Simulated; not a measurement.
# TiH2 (I4/mmm): equation of state

How stiff is TiH2 in PBE, and what volume does it want? The cell is scaled to several volumes.

Program: an electronic-structure code. These are calculated values, not measurements. Logs are shortened: lines on timing, memory, paths and dates and some standing lists are left out, and cuts for length are marked.

### Step 1. The crystal as given

The structure is tetragonal, space group I4/mmm (No. 139). Conventional cell: a = 3.193 Å, b = 3.193 Å, c = 4.267 Å, α = 90.00°, β = 90.00°, γ = 90.00°. Ti (site symmetry 4/mmm) has 8 H at 1.92 Å as nearest neighbours. Around H (site symmetry -4m2) lie 4 Ti at 1.92 Å and 2 H at 2.13 Å.

### Step 2. Single point, PBE, 6.82 Å³/atom (volume scaled by 0.94)

Input file input.yaml:

```yaml
crystal:
  lattice:
    - [-1.5639092226, 1.5639092226, 2.0899469629]
    - [1.5639092226, -1.5639092226, 2.0899469629]
    - [1.5639092226, 1.5639092226, -2.0899469629]
  atoms:
    - { symbol: Ti, position: [0.0, 0.0, 0.0] }
    - { symbol: H, position: [0.25, 0.75, 0.5] }
    - { symbol: H, position: [0.75, 0.25, 0.5] }
hamiltonian:
  xc: pbe
  pseudopotentials: { kind: paw }
kpoints:
  mp_grid: { grid: [12, 12, 12] }
scf:
  occupations: { method: fermi_dirac, width: 0.05 }
output:
  forces: true
  stress: true
  eigenvalues: true
```

Potentials or basis: built-in PAW.

On the command line:

```bash
> dft run input.yaml --threads 2 --pin off --max-ram 5120MiB --backend cpu --events-out ev --progress --plain --runs-dir out
```

The log of the run:

```text
Warning: RAYON_NUM_THREADS=2 ignored (pool sized by the plan → 2); use --threads N
Engine: dft, x86_64-unknown-linux-gnu
Pseudopotentials: kind: paw
Pseudopotential: Ti, paw, valence charge 12, recommended cutoff 420 eV (normal), Ti.paw
Pseudopotential: H, paw, valence charge 1, recommended cutoff 420 eV (normal), H.paw
Functional definition: PBE
  parameter kappa = 0.804
  parameter beta = 0.06672455060314922
  exchange = pbe_x(kappa = kappa, mu = beta*pi^2/3)
  correlation = pbe_c(beta = beta)
Crystal: 3 atoms, lattice volume = 20.446 Å³
Basis set: ecut = 420 eV, 395 PW (Γ), exchange–correlation on 48×48×48 points (8 copies of the dense FFT grid, shifted against one another)
Bands: 11, of which v1, the nominal top of the filled ones, is band 7 counted from 1 (6 counted from 0)
Symmetry: 16 space group operations
Space group: I4/mmm (ITA 139), of the structure as read, at distance tolerance 2.7e-5 Å
k-points: 163 of 1728
Non-local potential: Ti, projectors of the file, l = 0: 3, l = 1: 2, l = 2: 3, l = 3: 1
Non-local potential: H, projectors of the file, l = 0: 2, l = 1: 1
PAW form: soft (Blöchl's): semilocal exchange-correlation on the pseudo side does not see the compensation charge
PAW one-centre angular grid: Ti, 590 points (default); XC on 64 Gauss nodes
PAW one-centre angular grid: H, 110 points (default); XC on 64 Gauss nodes
Initial density: superposition of atomic densities (neutral atoms: chi_scale 0, normalization atom), corrected by the library's trained network
Initial wavefunctions: pseudopotential atomic-orbital guess
Functional: x = pbe(κ = 0.804, μ = 0.2195149727645171), c = pbe(β = 0.06672455060314922)
SCF iter   1: F=—  HF=-2532.869406 eV  |F-HF|=—  |Δ(HF+E_count)|=         —  Δρ=5.77e-3  dr2=2.91e-3  ethr=1.77e-3  ⟨swp⟩=4.3  Hψ=8997  notcnv=0
preconditioner: auto → none  [metal: Δε(μ)=0.034 eV  Ē_g=7.284 eV  σ=0.050 eV  W_gap=0.17  n_scr=8 (ndim 8)  ℏωp=20.1 eV  f_vac=0.000  D(μ)=1.17/eV (n_scr^D=14)  sad-step TF]
SCF iter   2: F=—  HF=-2532.869346 eV  |F-HF|=—  |Δ(HF+E_count)|=   5.96e-5  Δρ=3.38e-3  dr2=1.06e-3  ethr=2.08e-5  ⟨swp⟩=1.0  Hψ=3097  notcnv=0
SCF iter   3: F=—  HF=-2532.869484 eV  |F-HF|=—  |Δ(HF+E_count)|=   1.37e-4  Δρ=5.20e-4  dr2=5.06e-5  ethr=7.60e-6  ⟨swp⟩=2.6  Hψ=2240  notcnv=0
SCF iter   4: F=—  HF=-2532.869474 eV  |F-HF|=—  |Δ(HF+E_count)|=   1.03e-5  Δρ=2.95e-4  dr2=1.57e-5  ethr=3.61e-7  ⟨swp⟩=2.1  Hψ=2894  notcnv=0
SCF iter   5: F=—  HF=-2532.869470 eV  |F-HF|=—  |Δ(HF+E_count)|=   3.54e-6  Δρ=1.19e-4  dr2=2.43e-6  ethr=1.12e-7  ⟨swp⟩=2.0  Hψ=1986  notcnv=0
SCF iter   6: F=—  HF=-2532.869469 eV  |F-HF|=—  |Δ(HF+E_count)|=   6.40e-7  Δρ=2.72e-5  dr2=1.21e-7  ethr=1.74e-8  ⟨swp⟩=2.9  Hψ=2835  notcnv=0
SCF iter   7: F=-2532.869469 eV  HF=-2532.869469 eV  |F-HF|=1.19e-9  |Δ(HF+E_count)|=   3.21e-8  Δρ=2.93e-6  dr2=1.47e-9  ethr=7.14e-10  ⟨swp⟩=4.9  Hψ=7248  notcnv=0
SCF 1 converged in 7 iterations: F = -2532.869469 eV  dr2 = 1.47e-9
SCF converged after 7 iterations
Free energy (F): -2532.869469 eV
Harris-Foulkes:  -2532.869469 eV  (|F-HF|=1.19e-9)
Internal energy: -2532.859282 eV  (E = F + TS)
E sigma→0 (E₀):  -2532.864376 eV
Entropy (-TS):   -0.010188 eV (-3.396 meV/atom)
Fermi energy:    12.825858 eV
--- Per-component energies (eV) ---
  E_band       = -162.341030
  E_kinetic    = 304.792944
  E_local      = -850.187904  (includes V_loc(G=0)·N_el)
  E_nonlocal   = 10.433058
  E_hartree    = 346.840080
  E_xc         = -118.001325
  E_vxc        = -148.714570  (∫ρ·V_xc dr)
  E_paw        = -1048.803547  (= ΣΔE_a)
  E_vpaw       = -172.343711  (= ΣTr[D̂ρ^β])
  E_aug_tail   = -0.002350  (compensation charges beyond the density's cutoff)
  E_ewald      = -1177.930238
  E_smearing   = -0.010188  (= −TS)
  E_closure    = -0.000000  (closes the sum)
  Σ components = -2532.869469   (vs F -2532.869469, Δ=0.00e0)
--- Forces (eV/Å), atoms counted from 1 ---
  atom   1  Ti    -0.00000000    -0.00000000     0.00000000
  atom   2  H      0.00000000     0.00000000     0.00000000
  atom   3  H      0.00000000     0.00000000     0.00000000
  max |Σ_I F_I| component: 1.08e-19 eV/Å
--- Stress (GPa, compression-positive) ---
        8.913521       0.000000       0.000000
        0.000000       8.913521       0.000000
        0.000000       0.000000       7.860150
  P = ⅓ Tr σ = 8.5624 GPa (85.624 kbar)
--- Band table (eV; the first three rows and the last of 163) ---
  k-point 0: bands = ["-44.3112", "-20.3670", "-20.3670", "-20.3428", "1.9837", "12.4550", "12.4550", "12.7571", "13.4161", "14.2012", "14.6453"]
  k-point 1: bands = ["-44.3049", "-20.4012", "-20.3753", "-20.3544", "2.2179", "11.1054", "12.5895", "12.8588", "14.0474", "14.6340", "14.9245"]
  k-point 2: bands = ["-44.2877", "-20.4927", "-20.3979", "-20.3857", "2.8955", "9.6119", "12.9865", "13.1635", "13.4523", "14.7391", "16.8453"]
  k-point 162: bands = ["-44.2031", "-20.8139", "-20.5541", "-20.5541", "6.2593", "8.1073", "9.6697", "15.3869", "15.4541", "15.4541", "20.3104"]
```

It took 1.3 s on 2 threads of Intel Xeon Platinum 8375C at 2.90GHz (Ice Lake), shared host; peak memory 0.38 GiB.

Results:

- Free energy: -2532.8695 eV
- Pressure: 8.6 GPa
- Band gap on the k mesh: none (metal or under the smearing width)

### Step 3. Single point, PBE, 6.96 Å³/atom (volume scaled by 0.96)

input.yaml: that of step 2 with these lines changed.

```diff
@@ -2,5 +2,5 @@
   lattice:
-    - [-1.5639092226, 1.5639092226, 2.0899469629]
-    - [1.5639092226, -1.5639092226, 2.0899469629]
-    - [1.5639092226, 1.5639092226, -2.0899469629]
+    - [-1.5749230307, 1.5749230307, 2.1046653842]
+    - [1.5749230307, -1.5749230307, 2.1046653842]
+    - [1.5749230307, 1.5749230307, -2.1046653842]
   atoms:
```

Potentials or basis: built-in PAW.

On the command line:

```bash
> dft run input.yaml --threads 2 --pin off --max-ram 5120MiB --backend cpu --events-out ev --progress --plain --runs-dir out
```

It took 1.5 s on 2 threads of Intel Xeon Platinum 8375C at 2.90GHz (Ice Lake), shared host; peak memory 0.38 GiB.

Results (log left out):

| Property | Result |
| --- | --- |
| Free energy | -2532.8879 eV |
| Pressure | 5.0 GPa |
| Band gap on the k mesh | none (metal or under the smearing width) |

### Step 4. Single point, PBE, 7.11 Å³/atom (volume scaled by 0.98)

input.yaml: that of step 3 with these lines changed.

```diff
@@ -2,5 +2,5 @@
   lattice:
-    - [-1.5749230307, 1.5749230307, 2.1046653842]
-    - [1.5749230307, -1.5749230307, 2.1046653842]
-    - [1.5749230307, 1.5749230307, -2.1046653842]
+    - [-1.585784912, 1.585784912, 2.1191807766]
+    - [1.585784912, -1.585784912, 2.1191807766]
+    - [1.585784912, 1.585784912, -2.1191807766]
   atoms:
@@ -20 +20,5 @@
   eigenvalues: true
+  write_density: true
+  write_potential: true
+  elf: true
+  volumetric_format: npy
```

On the command line:

```bash
> dft run input.yaml --threads 2 --pin off --max-ram 5120MiB --backend cpu --events-out ev --progress --plain --runs-dir out
```

Wall time 2 s (2 threads of Intel Xeon Platinum 8375C at 2.90GHz (Ice Lake), shared host); peak memory 0.38 GiB.

It converged, with:

```
Free energy            : -2532.8972 eV
Pressure               : 1.9 GPa
Band gap on the k mesh : none (metal or under the smearing width)
```

### Step 5. Single point, PBE, 7.25 Å³/atom

Input file input.yaml:

```yaml
crystal:
  lattice:
    - [-1.5965, 1.5965, 2.1335]
    - [1.5965, -1.5965, 2.1335]
    - [1.5965, 1.5965, -2.1335]
  atoms:
    - { symbol: Ti, position: [0.0, 0.0, 0.0] }
    - { symbol: H, position: [0.25, 0.75, 0.5] }
    - { symbol: H, position: [0.75, 0.25, 0.5] }
hamiltonian:
  xc: pbe
  pseudopotentials: { kind: paw }
kpoints:
  mp_grid: { grid: [12, 12, 12] }
scf:
  occupations: { method: fermi_dirac, width: 0.05 }
output:
  forces: true
  stress: true
  eigenvalues: true
```

On the command line:

```bash
> dft run input.yaml --threads 2 --pin off --max-ram 5120MiB --backend cpu --events-out ev --progress --plain --runs-dir out
```

Run time: 1.7 s. Hardware: 2 threads of Intel Xeon Platinum 8375C at 2.90GHz (Ice Lake), shared host; peak memory 0.38 GiB.

It converged, with:

```yaml
Free_energy: -2532.8983 eV
Pressure: -1.0 GPa
Band_gap_on_the_k_mesh: none (metal or under the smearing width)
```

### Step 6. Single point, PBE, 7.40 Å³/atom (volume scaled by 1.02)

input.yaml: that of step 5 with these lines changed.

```diff
@@ -2,5 +2,5 @@
   lattice:
-    - [-1.5965, 1.5965, 2.1335]
-    - [1.5965, -1.5965, 2.1335]
-    - [1.5965, 1.5965, -2.1335]
+    - [-1.6070731558, 1.6070731558, 2.1476295508]
+    - [1.6070731558, -1.6070731558, 2.1476295508]
+    - [1.6070731558, 1.6070731558, -2.1476295508]
   atoms:
```

Potentials or basis: built-in PAW.

On the command line:

```bash
> dft run input.yaml --threads 2 --pin off --max-ram 5120MiB --backend cpu --events-out ev --progress --plain --runs-dir out
```

It took 1.7 s on 2 threads of Intel Xeon Platinum 8375C at 2.90GHz (Ice Lake), shared host; peak memory 0.37 GiB.

It converged, with:

```
Free energy            : -2532.8919 eV
Pressure               : -3.6 GPa
Band gap on the k mesh : none (metal or under the smearing width)
```

### Step 7. Single point, PBE, 7.54 Å³/atom (volume scaled by 1.04)

input.yaml: that of step 6 with these lines changed.

```diff
@@ -2,5 +2,5 @@
   lattice:
-    - [-1.6070731558, 1.6070731558, 2.1476295508]
-    - [1.6070731558, -1.6070731558, 2.1476295508]
-    - [1.6070731558, 1.6070731558, -2.1476295508]
+    - [-1.6175089882, 1.6175089882, 2.1615755881]
+    - [1.6175089882, -1.6175089882, 2.1615755881]
+    - [1.6175089882, 1.6175089882, -2.1615755881]
   atoms:
```

On the command line:

```bash
> dft run input.yaml --threads 2 --pin off --max-ram 5120MiB --backend cpu --events-out ev --progress --plain --runs-dir out
```

Run time: 2 s. Hardware: 2 threads of Intel Xeon Platinum 8375C at 2.90GHz (Ice Lake), shared host; peak memory 0.38 GiB.

It converged, with:

* Free energy: -2532.8788 eV
* Pressure: -6.0 GPa
* Band gap on the k mesh: none (metal or under the smearing width)

### Step 8. Single point, PBE, 7.69 Å³/atom (volume scaled by 1.06)

input.yaml: that of step 7 with these lines changed.

```diff
@@ -2,5 +2,5 @@
   lattice:
-    - [-1.6175089882, 1.6175089882, 2.1615755881]
-    - [1.6175089882, -1.6175089882, 2.1615755881]
-    - [1.6175089882, 1.6175089882, -2.1615755881]
+    - [-1.627811871, 1.627811871, 2.1753439566]
+    - [1.627811871, -1.627811871, 2.1753439566]
+    - [1.627811871, 1.627811871, -2.1753439566]
   atoms:
```

Potentials or basis: built-in PAW.

On the command line:

```bash
> dft run input.yaml --threads 2 --pin off --max-ram 5120MiB --backend cpu --events-out ev --progress --plain --runs-dir out
```

The log of the run:

```text
Warning: RAYON_NUM_THREADS=2 ignored (pool sized by the plan → 2); use --threads N
[... 9 set-up lines as earlier in the session ...]
Crystal: 3 atoms, lattice volume = 23.057 Å³
Basis set: ecut = 420 eV, 459 PW (Γ), exchange–correlation on 48×48×48 points (8 copies of the dense FFT grid, shifted against one another)
Bands: 11, of which v1, the nominal top of the filled ones, is band 7 counted from 1 (6 counted from 0)
[... 1 set-up line as earlier in the session ...]
Space group: I4/mmm (ITA 139), of the structure as read, at distance tolerance 2.8e-5 Å
k-points: 163 of 1728
[... 8 set-up lines as earlier in the session ...]
SCF iter   1: F=—  HF=-2532.859428 eV  |F-HF|=—  |Δ(HF+E_count)|=         —  Δρ=4.91e-3  dr2=2.19e-3  ethr=1.77e-3  ⟨swp⟩=4.2  Hψ=8975  notcnv=0
preconditioner: auto → none  [metal: Δε(μ)=0.034 eV  Ē_g=6.585 eV  σ=0.050 eV  W_gap=0.17  n_scr=8 (ndim 8)  ℏωp=18.9 eV  f_vac=0.000  D(μ)=1.42/eV (n_scr^D=14)  sad-step TF]
SCF iter   2: F=—  HF=-2532.859474 eV  |F-HF|=—  |Δ(HF+E_count)|=   4.67e-5  Δρ=2.89e-3  dr2=8.16e-4  ethr=1.56e-5  ⟨swp⟩=1.0  Hψ=3097  notcnv=0
SCF iter   3: F=—  HF=-2532.859652 eV  |F-HF|=—  |Δ(HF+E_count)|=   1.78e-4  Δρ=3.40e-4  dr2=2.45e-5  ethr=5.83e-6  ⟨swp⟩=2.6  Hψ=2237  notcnv=0
SCF iter   4: F=—  HF=-2532.859643 eV  |F-HF|=—  |Δ(HF+E_count)|=   9.21e-6  Δρ=2.91e-4  dr2=1.89e-5  ethr=1.75e-7  ⟨swp⟩=2.0  Hψ=2997  notcnv=0
iter 5 did not close the SCF: its close was put off for the readings that it lacked (scf_convergence_deferred on its scf_iter line)
SCF iter   5: F=-2532.859637 eV  HF=-2532.859637 eV  |F-HF|=3.34e-8  |Δ(HF+E_count)|=   5.54e-6  Δρ=2.23e-5  dr2=4.16e-8  ethr=1.35e-7  ⟨swp⟩=3.0  Hψ=3044  notcnv=0
SCF iter   6: F=-2532.859637 eV  HF=-2532.859637 eV  |F-HF|=6.50e-10  |Δ(HF+E_count)|=   3.81e-8  Δρ=3.94e-6  dr2=1.45e-9  ethr=2.97e-10  ⟨swp⟩=2.0  Hψ=6121  notcnv=0
SCF 1 converged in 6 iterations: F = -2532.859637 eV  dr2 = 1.45e-9
SCF converged after 6 iterations
Free energy (F): -2532.859637 eV
Harris-Foulkes:  -2532.859637 eV  (|F-HF|=6.50e-10)
Internal energy: -2532.847459 eV  (E = F + TS)
E sigma→0 (E₀):  -2532.853548 eV
Entropy (-TS):   -0.012178 eV (-4.059 meV/atom)
Fermi energy:    11.128575 eV
--- Per-component energies (eV) ---
  E_band       = -185.966122
  E_kinetic    = 300.067804
  E_local      = -915.579864  (includes V_loc(G=0)·N_el)
  E_nonlocal   = 10.465026
  E_hartree    = 368.667442
  E_xc         = -116.384346
  E_vxc        = -146.528829  (∫ρ·V_xc dr)
  E_paw        = -1048.392848  (= ΣΔE_a)
  E_vpaw       = -171.722480  (= ΣTr[D̂ρ^β])
  E_aug_tail   = -0.002179  (compensation charges beyond the density's cutoff)
  E_ewald      = -1131.688493
  E_smearing   = -0.012178  (= −TS)
  E_closure    = 0.000000  (closes the sum)
  Σ components = -2532.859637   (vs F -2532.859637, Δ=0.00e0)
--- Forces (eV/Å), atoms counted from 1 ---
  atom   1  Ti    -0.00000000     0.00000000     0.00000000
  atom   2  H      0.00000000     0.00000000     0.00000000
  atom   3  H      0.00000000     0.00000000     0.00000000
  max |Σ_I F_I| component: 4.34e-19 eV/Å
--- Stress (GPa, compression-positive) ---
       -8.243088       0.000000       0.000000
        0.000000      -8.243088       0.000000
        0.000000       0.000000      -7.861267
  P = ⅓ Tr σ = -8.1158 GPa (-81.158 kbar)
--- Band table (eV; the first three rows and the last of 163) ---
  k-point 0: bands = ["-46.2101", "-22.3227", "-22.3227", "-22.3064", "0.9037", "10.8015", "10.8015", "11.0701", "11.5594", "12.2872", "12.6640"]
  k-point 1: bands = ["-46.2064", "-22.3445", "-22.3281", "-22.3141", "1.1116", "9.5493", "10.9155", "11.1564", "12.1627", "12.6556", "12.9390"]
  k-point 2: bands = ["-46.1964", "-22.4030", "-22.3429", "-22.3349", "1.7162", "8.1947", "11.2523", "11.4153", "11.6738", "12.7435", "14.6325"]
  k-point 162: bands = ["-46.1469", "-22.6132", "-22.4470", "-22.4470", "5.1469", "6.4253", "8.3978", "13.2831", "13.3378", "13.3378", "17.8856"]
```

It took 1.7 s on 2 threads of Intel Xeon Platinum 8375C at 2.90GHz (Ice Lake), shared host; peak memory 0.38 GiB.

What came out:

- Free energy: -2532.8596 eV
- Pressure: -8.1 GPa
- Band gap on the k mesh: none (metal or under the smearing width)

### Step 9. Equation of state, PBE

Potentials or basis: built-in PAW.

This step only gathers the single runs of the series.

What came out:

```yaml
Equilibrium_volume: 7.20 Å³/atom
Bulk_modulus_at_fixed_shape_and_positions: 141 GPa
Pressure_derivative_of_the_bulk_modulus: 4.0
```

Energy against volume, from the lowest point:
| volume (Å³/atom) | energy (meV/atom) |
| --- | --- |
| 6.815 | 9.60 |
| 6.961 | 3.46 |
| 7.106 | 0.37 |
| 7.251 | 0.00 |
| 7.396 | 2.12 |
| 7.541 | 6.48 |
| 7.686 | 12.88 |

Caveat: the cell was scaled at fixed shape and fractional positions, which overstates the stiffness of a crystal with free parameters, most of all of layers and chains.
